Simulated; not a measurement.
K$_{2}$Te: vacancy hop by nudged elastic band

input.yaml:

```yaml
crystal:
  lattice:
    - [0.0, 8.167066, 8.167066]
    - [8.167066, 0.0, 8.167066]
    - [8.167066, 8.167066, 0.0]
  atoms:
    - { symbol: Te, position: [-0.00215398, 0.00010703, -0.00051554] }
    - { symbol: K, position: [0.12736588, 0.12382397, 0.1247783] }
    - { symbol: K, position: [0.37770358, 0.37453995, 0.37498792] }
    - { symbol: Te, position: [0.00090865, -0.0007379, 0.50169872] }
    - { symbol: K, position: [0.1259868, 0.12506241, 0.62291204] }
    - { symbol: K, position: [0.37449408, 0.37573189, 0.87676563] }
    - { symbol: Te, position: [0.00052318, 0.49659021, 0.00195796] }
    - { symbol: K, position: [0.12397579, 0.62483072, 0.12640216] }
    - { symbol: K, position: [0.37776891, 0.87339298, 0.3750101] }
    - { symbol: Te, position: [0.00220022, 0.50180223, 0.49548205] }
    - { symbol: K, position: [0.125026, 0.62139186, 0.6269724] }
    - { symbol: K, position: [0.37313591, 0.87652934, 0.87682492] }
    - { symbol: Te, position: [0.5021268, -0.00054438, -0.00015633] }
    - { symbol: K, position: [0.62824431, 0.12126333, 0.12258905] }
    - { symbol: K, position: [0.87483082, 0.3717685, 0.37792062] }
    - { symbol: Te, position: [0.50275099, -0.00288128, 0.49988149] }
    - { symbol: K, position: [0.62783953, 0.12331312, 0.624267] }
    - { symbol: K, position: [0.87552856, 0.37295677, 0.87538553] }
    - { symbol: Te, position: [0.49734463, 0.50006674, 0.0040778] }
    - { symbol: K, position: [0.62403452, 0.62562573, 0.12228143] }
    - { symbol: K, position: [0.87806125, 0.87386821, 0.37458256] }
    - { symbol: Te, position: [0.50272761, 0.5031172, 0.49571087] }
    - { symbol: K, position: [0.8741834, 0.87819199, 0.87418324] }
kpoints:
  mp_grid: { grid: [2, 2, 2] }
magnetization:
  spin_polarized: false
scf:
  occupations: { method: gaussian, width: 0.1 }
hamiltonian:
  pseudopotentials: { kind: paw }
  xc: pbe
basis:
  ecutwfc: 420
neb:
  images: 5
  relax_end_points: true
  climbing: true
  f_tol: 0.05
  max_iterations: 40
  order_check: false
  final_atoms:
    - { symbol: Te, position: [-0.00215398, 0.00010703, -0.00051554] }
    - { symbol: K, position: [0.12736588, 0.12382397, 0.1247783] }
    - { symbol: K, position: [0.37770358, 0.37453995, 0.37498792] }
    - { symbol: Te, position: [0.00090865, -0.0007379, 0.50169872] }
    - { symbol: K, position: [0.1259868, 0.12506241, 0.62291204] }
    - { symbol: K, position: [0.37449408, 0.37573189, 0.87676563] }
    - { symbol: Te, position: [0.00052318, 0.49659021, 0.00195796] }
    - { symbol: K, position: [0.12397579, 0.62483072, 0.12640216] }
    - { symbol: K, position: [0.37776891, 0.87339298, 0.3750101] }
    - { symbol: Te, position: [0.00220022, 0.50180223, 0.49548205] }
    - { symbol: K, position: [0.125026, 0.62139186, 0.6269724] }
    - { symbol: K, position: [0.37313591, 0.87652934, 0.87682492] }
    - { symbol: Te, position: [0.5021268, -0.00054438, -0.00015633] }
    - { symbol: K, position: [0.62824431, 0.12126333, 0.12258905] }
    - { symbol: K, position: [0.62794662, 0.62120243, 0.6242035] }
    - { symbol: Te, position: [0.50275099, -0.00288128, 0.49988149] }
    - { symbol: K, position: [0.62783953, 0.12331312, 0.624267] }
    - { symbol: K, position: [0.87552856, 0.37295677, 0.87538553] }
    - { symbol: Te, position: [0.49734463, 0.50006674, 0.0040778] }
    - { symbol: K, position: [0.62403452, 0.62562573, 0.12228143] }
    - { symbol: K, position: [0.87806125, 0.87386821, 0.37458256] }
    - { symbol: Te, position: [0.50272761, 0.5031172, 0.49571087] }
    - { symbol: K, position: [0.8741834, 0.87819199, 0.87418324] }
```

The command:

```bash
dft run input.yaml --threads 4 --pin off --max-ram 8192MiB --backend cpu --events-out ev --progress --plain --runs-dir out
```

Origin of the cell: a database entry, scaled a little.

The cell is 2×2×2 cells of K2Te with one K taken out; atom 15 (K) hops into the empty site, 4.05 Å away before the end points are relaxed. All atoms were shaken by about 0.02 Å first.

Output (shortened):

```
Warning: neb: disabling space-group detection — the band's intermediate images generally break the endpoint symmetry, so no spatial operation reduces the k-mesh or symmetrises the density, ex […]
Pseudopotentials: kind: paw
Pseudopotential: Te, paw, valence charge 16, recommended cutoff 420 eV (normal), Te.paw
Pseudopotential: K, paw, valence charge 9, recommended cutoff 420 eV (normal), K.paw
Functional definition: PBE
  exchange = pbe_x(kappa = kappa, mu = beta*pi^2/3)
  correlation = pbe_c(beta = beta)
parallel-image band execution: 2 concurrent image workers
NEB image 0
Crystal: 23 atoms, lattice volume = 1089.502 Å³
Basis set: ecut = 420 eV, 21331 PW (Γ), exchange–correlation on 160×160×160 points (8 copies of the dense FFT grid, shifted against one another)
Bands: 158, of which v1, the nominal top of the filled ones, is band 132 counted from 1 (131 counted from 0)
[… 6 lines left out …]
Initial density: superposition of atomic densities (neutral atoms: chi_scale 0, normalization atom), corrected by the library's trained network
Functional: x = pbe(κ = 0.804, μ = 0.219515), c = pbe(β = 0.066725)
SCF iter   1: F=—  HF=-78928.648351 eV  Δρ=2.33e-3  dr2=2.86e-1
SCF iter   2: F=—  HF=-78928.640659 eV  Δρ=3.93e-3  dr2=1.40e0  defer=160
SCF iter   3: F=—  HF=-78928.580908 eV  Δρ=1.13e-3  dr2=1.06e-1  defer=160
[… 7 lines left out …]
SCF iter  11: F=—  HF=-78928.545570 eV  Δρ=7.66e-6  dr2=5.58e-6  defer=146
SCF iter  12: F=—  HF=-78928.545569 eV  Δρ=1.87e-6  dr2=2.35e-7  defer=146
SCF iter  13: F=-78928.545569 eV  HF=-78928.545569 eV  Δρ=9.46e-7  dr2=4.56e-8
NEB iter   1: max|band force component| = 7.366e-1 eV/Å  barrier→ = 0.5949 eV  barrier← = 0.5949 eV  Δτ_max = 0.1974 Å  (85 SCF iters)
NEB iter   2: max|band force component| = 9.438e-2 eV/Å  barrier→ = 0.3598 eV  barrier← = 0.3598 eV  CI = image 3  Δτ_max = 0.0878 Å  (43 SCF iters)
NEB iter   3: max|band force component| = 3.686e-2 eV/Å  barrier→ = 0.3263 eV  barrier← = 0.3263 eV  CI = image 3  Δτ_max = 0.0551 Å  (44 SCF iters)
NEB iter   4: max|band force component| = 9.771e-2 eV/Å  barrier→ = 0.3198 eV  barrier← = 0.3198 eV  CI = image 3  Δτ_max = 0.0526 Å  (8 SCF iters)
NEB iter   5: max|band force component| = 7.616e-3 eV/Å  barrier→ = 0.3196 eV  barrier← = 0.3196 eV  CI = image 3  Δτ_max = 0.0000 Å  (38 SCF iters)
--- NEB band (7 images, 5 band iterations, 218 SCF iterations, 56 more in tests of the images' electronic states and relaxations of end points) ---
  forward barrier  = 0.319615 eV
  backward barrier = 0.319613 eV
  lagrangian_above_aufbau_ev (what the smearing adds, to first order; not taken off the barriers): saddle image -0.079137 eV, end points -0.094041 and -0.094063 eV
  climbing image's point = of an order that was not read
  energies are F+E_penalty+E_count in eV, relative to image 0
  image     s (Å)  Δ vs image 0  max|band force component| (eV/Å)
      0    0.0000      0.000000                                 —
      1    0.6835      0.068991                          6.448e-3
      2    1.3671      0.234432                          7.598e-3
  *   3    2.0507      0.319615                          2.941e-3
      4    2.7335      0.234630                          7.616e-3
      5    3.4162      0.069354                          6.449e-3
      6    4.0988      0.000002                                 —
```

The converged band:

```json
{"image": "0", "path over all atoms (Å)": "0.00", "ΔF (eV)": "0.000", "K x": "6.29", "y": "10.22", "z (Å)": "10.21"}
{"image": "1", "path over all atoms (Å)": "0.68", "ΔF (eV)": "0.069", "K x": "6.82", "y": "10.22", "z (Å)": "10.21"}
{"image": "2", "path over all atoms (Å)": "1.37", "ΔF (eV)": "0.234", "K x": "7.48", "y": "10.22", "z (Å)": "10.21"}
{"image": "3", "path over all atoms (Å)": "2.05", "ΔF (eV)": "0.320", "K x": "8.16", "y": "10.22", "z (Å)": "10.21"}
{"image": "4", "path over all atoms (Å)": "2.73", "ΔF (eV)": "0.235", "K x": "8.84", "y": "10.22", "z (Å)": "10.21"}
{"image": "5", "path over all atoms (Å)": "3.42", "ΔF (eV)": "0.069", "K x": "9.50", "y": "10.22", "z (Å)": "10.21"}
{"image": "6", "path over all atoms (Å)": "4.10", "ΔF (eV)": "0.000", "K x": "10.03", "y": "10.22", "z (Å)": "10.21"}
```

Highest image (3), forces in eV/Å:

```xyz
23
Lattice="0.000 8.167 8.167 8.167 0.000 8.167 8.167 8.167 0.000" Properties=species:S:1:pos:R:3:forces:R:3 pbc="T T T" image=3
Te   -0.007    0.051    0.046    0.000    0.003    0.003
K     2.236    2.048    2.044    0.002    0.000    0.000
K     5.897    6.132    6.127    0.000    0.000    0.000
Te    4.205    4.097   -0.005   -0.003   -0.001    0.001
K     6.105    6.117    2.109    0.000    0.000   -0.001
K    10.216   10.150    6.142    0.000    0.001    0.000
Te    4.205    0.000    4.092   -0.003    0.001   -0.001
K     6.105    2.114    6.112    0.001   -0.001    0.000
K    10.216    6.147   10.145    0.000    0.000    0.001
Te    8.161    4.346    4.342    0.000    0.001    0.001
K    10.424    6.132    6.127    0.000    0.000    0.000
K    14.085   10.215   10.211   -0.002    0.000    0.000
Te   -0.007    4.046    4.041    0.000   -0.003   -0.003
K     1.943    6.132    6.127   -0.001    0.000    0.000
K     8.161   10.215   10.211    0.000    0.000    0.000
Te    3.949    8.167    4.092    0.003    0.001   -0.001
K     6.105   10.150    6.142    0.000    0.001    0.000
K    10.216   14.284   10.276    0.000    0.000   -0.001
Te    3.949    4.097    8.162    0.003   -0.001    0.001
K     6.105    6.147   10.145    0.000    0.000    0.001
K    10.216   10.281   14.279    0.000   -0.001    0.000
Te    8.161    7.917    7.913    0.000    0.000    0.000
K    14.378   14.299   14.294    0.001    0.000    0.000
```

Barrier of this path: 0.32 eV forwards, 0.32 eV backwards, after 5 band iterations.

Caveats: no moments, though an odd count or open d shells may carry them; no spin-orbit coupling, though heavy elements are present; the k mesh is coarse if the cell is a metal; a small cell with a neutral vacancy and no spin, whose shape can make like sites unlike; the cell is held at a rescaled volume, and strain moves barriers; the hop was drawn among near neighbours and need not be the easiest path; few images and a loose tolerance, and neither the top nor the ends were tested for their order.

The run took 14 min on 4 threads of Arm Neoverse V1, on a shared host, peak memory 6.4 GiB, from the program's own first density.
